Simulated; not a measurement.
**TlBiSe2: single point with PBE**

The system is TlBiSe2.

```
Bi Tl Se
1.0
     2.14116    1.23620    7.58498
    -2.14116    1.23620    7.58498
     0.00000   -2.47240    7.58498
Bi Tl Se
1 1 2
Direct
  0.00000 0.00000 0.00000
  0.50000 0.50000 0.50000
  0.26120 0.26120 0.26120
  0.73880 0.73880 0.73880
```

The cell comes from a database or a generator and needn't be the stable form of this composition.

| Item | Value |
| --- | --- |
| Program | unnamed code |
| Task | single point |
| Functional | PBE |
| Potentials or basis | built-in PAW |
| Cutoff | 420 eV (not typed: the program's choice for these potentials) |
| k mesh | 7 × 7 × 7 |
| Occupations | gaussian, width 0.03 eV |
| Spin | no spin polarisation |

```
Pressure               : 1.0 GPa
Largest force          : 0.098 eV/Å
Band gap on the k mesh : 0.20 eV, direct
```

Forces on the atoms (eV/Å):
```
Bi   0.000  0.000  0.000
Tl   0.000  0.000  0.000
Se   0.000  0.000 -0.098
Se   0.000  0.000  0.098
```

Levels at points of the mesh, in eV from the valence-band top:
```tsv
k point	band 26	band 27	band 28	band 29	band 30	band 31	band 32	band 33	band 34	band 35
(0.00, 0.00, 0.00)	-1.94	-1.94	-1.31	-1.31	0.00	0.20	1.66	1.66	5.05	5.58
```

Wall time 5.1 s on 2 threads of Intel(R) Xeon(R) Processor @ 2.70GHz, on a shared host, peak memory 0.52 GiB.

Caveat: odd divisions of the mesh miss points on the zone boundary, where band edges often lie, so the gap on the mesh can be too wide; spin-orbit coupling is left out, which as a rule narrows the gap of such compounds by several tenths of an eV. A k mesh can miss the band edges.
